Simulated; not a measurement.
Zr₂Se₃S₃ (Pm) from a database structure at its r2SCAN+rVV10 geometry, run at 3 levels of theory. Calculated for a static, non-magnetic cell.

The PBE+SOC input:
```yaml
crystal:
  lattice:
    - [5.3488928236, 0.0, -0.0687215807]
    - [0.0, 3.7099351708, 0.0]
    - [-1.1457222359, 0.0, 9.2580506689]
  atoms:
    - { symbol: Zr, position: [0.7132370133, 0.5, 0.3405440425] }
    - { symbol: Zr, position: [0.286772328, 0.0, 0.6622608846] }
    - { symbol: Se, position: [0.4622425262, 0.0, 0.1576335971] }
    - { symbol: Se, position: [0.2368993244, 0.5, 0.4448133297] }
    - { symbol: Se, position: [0.7623007823, 0.0, 0.5584878576] }
    - { symbol: S, position: [0.1352026413, 0.5, 0.8295075095] }
    - { symbol: S, position: [0.8810449725, 0.0, 0.1813274268] }
    - { symbol: S, position: [0.5223004119, 0.5, 0.8254263524] }
kpoints:
  mp_grid: { grid: [6, 8, 4] }
  band_path:
    path:
      - [0.0, 0.0, 0.0]
      - [0.0, 0.5, 0.0]
      - [0.0, 0.5, 0.5]
      - [0.0, 0.0, 0.5]
      - [-0.5, 0.0, 0.5]
      - [-0.5, 0.5, 0.5]
      - [-0.5, 0.5, 0.0]
      - [-0.5, 0.0, 0.0]
    npoints: 1
hamiltonian:
  xc: pbe
scf:
  occupations: { method: fermi_dirac, width: 0.02 }
  n_extra_bands: 12
magnetization:
  noncollinear: true
  spin_orbit: true
output:
  forces: true
  stress: true
  eigenvalues: true
  write_density: true
  write_potential: true
  elf: true
  volumetric_format: npy
```

Main results, then, where recorded, the levels near the gap in eV from the Fermi energy (columns number the bands from 0), one row a point of the path (Γ, Z, D, B, A, E, C₂, Y₂):
```
Crystal: 8 atoms, lattice volume = 183.425 Å³
Symmetry: 2 space group operations + 2 with time reversal
Magnetic group: BNS 6.19 (UNI 26)
```
```
Basis set: ecut = 420 eV, 3553 PW (Γ)
Bands: 102, of which v1, the nominal top of the filled ones, is band 90 counted from 1 (89 counted from 0)
k-points: 70 of 192 (time reversal used)
Free energy (F): -27492.258410 eV
Fermi energy:    8.845493 eV
--- Forces (eV/Å), atoms counted from 1 ---
  atom   1  Zr      0.02452      0.00000    -0.05092
  atom   2  Zr    -0.00261      0.00000      0.07572
  atom   3  Se    -0.26524      0.00000    -0.03339
  atom   4  Se      0.00096      0.00000    -0.07535
  atom   5  Se    -0.00186      0.00000      0.06651
  atom   6  S     -0.17557      0.00000    -0.02615
  atom   7  S       0.24922      0.00000      0.07307
  atom   8  S       0.17057      0.00000    -0.02950
--- Stress (GPa, compression-positive) ---
        2.086931       0.000000       0.101872
        0.000000       1.193183       0.000000
        0.101873       0.000000       1.836952
  P = ⅓ Tr σ = 1.7057 GPa (17.057 kbar)
```
```tsv
band_80	band_81	band_82	band_83	band_84	band_85	band_86	band_87	band_88	band_89	band_90	band_91	band_92	band_93	band_94	band_95
-1.456	-1.456	-1.268	-1.268	-1.150	-1.150	-0.618	-0.618	-0.252	-0.252	0.361	0.361	0.740	0.740	2.365	2.365
-2.677	-2.677	-2.212	-2.212	-2.185	-2.185	-1.771	-1.771	-1.641	-1.641	2.060	2.060	2.083	2.083	2.371	2.371
-2.703	-2.703	-2.298	-2.298	-2.276	-2.276	-1.753	-1.753	-1.656	-1.656	2.079	2.079	2.085	2.085	2.377	2.377
-1.562	-1.562	-1.296	-1.296	-1.153	-1.153	-0.644	-0.644	-0.317	-0.317	0.249	0.249	0.837	0.837	2.293	2.293
-2.047	-2.047	-1.682	-1.682	-1.402	-1.402	-0.988	-0.988	-0.840	-0.840	0.364	0.364	0.732	0.732	0.841	0.841
-2.450	-2.450	-2.173	-2.173	-2.136	-2.136	-1.812	-1.812	-1.770	-1.770	0.630	0.630	0.983	0.983	2.319	2.319
-2.374	-2.374	-2.204	-2.204	-2.193	-2.193	-1.786	-1.786	-1.684	-1.684	0.619	0.619	0.965	0.965	2.246	2.246
-2.130	-2.130	-1.295	-1.295	-1.056	-1.056	-0.908	-0.908	-0.726	-0.726	0.440	0.440	0.682	0.682	0.796	0.796
```

With PBE+SOC the valence top lies at Γ and the conduction bottom at B, 0.50 eV higher; the smallest vertical gap, at B, is 0.57 eV.

r2SCAN. Against the first input these blocks differ (the band path and keys that only write files left aside):
```yaml
hamiltonian:
  xc: r2scan
scf:
  occupations: { method: fixed }
  n_extra_bands: 6
```
(magnetization left out)

```
Basis set: ecut = 500 eV, 4665 PW (Γ)
Bands: 51, of which v1, the nominal top of the filled ones, is band 45 counted from 1 (44 counted from 0)
k-points: 70 of 192 (time reversal used)
Free energy (F): -27552.258575 eV
Fermi energy:    8.296202 eV
--- Forces (eV/Å), atoms counted from 1 ---
  atom   1  Zr      0.00866      0.00000    -0.01247
  atom   2  Zr      0.00217      0.00000      0.01636
  atom   3  Se      0.03567      0.00000      0.00581
  atom   4  Se    -0.00076      0.00000      0.01050
  atom   5  Se      0.00049      0.00000    -0.00465
  atom   6  S       0.06068      0.00000    -0.01936
  atom   7  S     -0.04375      0.00000      0.01612
  atom   8  S     -0.06317      0.00000    -0.01233
--- Stress (GPa, compression-positive) ---
        0.802007       0.000000       0.011851
        0.000000       0.888582       0.000000
        0.011850       0.000000       1.011732
  P = ⅓ Tr σ = 0.9008 GPa (9.008 kbar)
```
```tsv
band_40	band_41	band_42	band_43	band_44	band_45	band_46	band_47
-1.127	-0.892	-0.879	-0.268	0.000	1.010	1.395	2.985
-2.398	-1.937	-1.928	-1.469	-1.342	2.737	2.754	3.051
-2.425	-2.031	-2.012	-1.450	-1.357	2.749	2.763	3.056
-1.244	-0.930	-0.871	-0.278	-0.071	0.901	1.496	2.913
-1.783	-1.354	-1.058	-0.700	-0.551	0.960	1.365	1.477
-2.135	-1.921	-1.891	-1.509	-1.463	1.238	1.610	2.965
-2.038	-1.973	-1.954	-1.484	-1.383	1.226	1.592	2.894
-1.857	-0.963	-0.697	-0.640	-0.448	1.027	1.311	1.433
```

r2SCAN gives an indirect gap of 0.90 eV, from Γ to B; the least direct gap is 0.97 eV at B. The mean pressure at these positions is +0.90 GPa, compression counted positive.

HSE06. Against the first input these blocks differ (the band path and keys that only write files left aside):
```yaml
kpoints:
  mp_grid: { grid: [4, 4, 2] }
hamiltonian:
  xc: hse06
scf:
  occupations: { method: fixed }
  n_extra_bands: 6
```
(magnetization left out)

```
Basis set: ecut = 420 eV, 3553 PW (Γ)
Bands: 51, of which v1, the nominal top of the filled ones, is band 45 counted from 1 (44 counted from 0)
k-points: 18 of 32 (time reversal used)
Exchange kernel: α = 0.2500, screened, ω = 0.2079 Å⁻¹, Wigner–Seitz truncation, v(0) = 1038.6280 eV·Å³, q-mesh 4×4×2
hybrid outer 1: dexx = +3.979e-2 eV, tail = 2.11e-4 eV
hybrid outer 2: dexx = +6.688e-6 eV, tail = 6.74e-8 eV, Δε = 3.57e-3 eV, ΔF = 1.05e-2 eV/Å
hybrid outer 3: dexx = +1.257e-9 eV, tail = 1.40e-9 eV, Δε = 6.54e-5 eV, ΔF = 2.23e-4 eV/Å
Free energy (F): -27501.244215 eV
Fermi energy:    8.081316 eV
--- Forces (eV/Å), atoms counted from 1 ---
  atom   1  Zr      0.01508      0.00000    -0.05279
  atom   2  Zr      0.00586      0.00000      0.05966
  atom   3  Se      0.24273      0.00000      0.17030
  atom   4  Se    -0.00390      0.00000      0.10708
  atom   5  Se    -0.00404      0.00000    -0.10566
  atom   6  S       0.24590      0.00000    -0.17557
  atom   7  S     -0.24466      0.00000      0.15186
  atom   8  S     -0.25696      0.00000    -0.15491
--- Stress (GPa, compression-positive) ---
       -0.468941       0.000000      -0.013188
        0.000000       0.097354       0.000000
       -0.013188       0.000000       0.059514
  P = ⅓ Tr σ = -0.1040 GPa (-1.040 kbar)
```
```tsv
band_40	band_41	band_42	band_43	band_44	band_45	band_46	band_47
-1.329	-1.017	-0.999	-0.275	0.000	1.392	1.864	3.526
-2.675	-2.143	-2.130	-1.676	-1.512	3.210	3.235	3.684
-2.703	-2.230	-2.211	-1.657	-1.532	3.234	3.240	3.692
-1.449	-1.102	-0.990	-0.286	-0.072	1.294	1.949	3.455
-1.949	-1.483	-1.214	-0.794	-0.625	1.457	1.836	1.945
-2.310	-2.081	-2.050	-1.674	-1.611	1.772	2.203	3.443
-2.207	-2.133	-2.123	-1.669	-1.545	1.757	2.180	3.365
-2.026	-1.063	-0.806	-0.734	-0.519	1.521	1.787	1.893
```

HSE06 gives an indirect gap of 1.29 eV, from Γ to B; the least direct gap is 1.37 eV at B. The mean stress, -0.1 GPa, is small, and the program warns that its thresholds are loose for a hybrid's stress.

Small level splittings and stresses of the hybrids carry the error of their coarser meshes.

Totals of different functionals, or with and without spin-orbit coupling, can't be compared.

Only the levels marked +SOC include spin-orbit coupling.

Cost: 6 timed runs behind this (inputs of 8 atoms) needed 23 s to 2.5 min of wall time each (median 92 s), on 4 threads of Intel Xeon Platinum 8488C (Sapphire Rapids). Among them: PBE band structure, 23 s; r2SCAN single point, 25 s; r2SCAN+rVV10 relaxation, 2.4 min; HSE06 single point, 2.5 min. Launch command: `dft run input.yaml --threads 4 --pin off --max-ram 5529MiB --backend cpu --events-out ev --progress --plain --runs-dir out`. Each time covers all that its run computed. The hosts were shared with other jobs. The program was a development build.
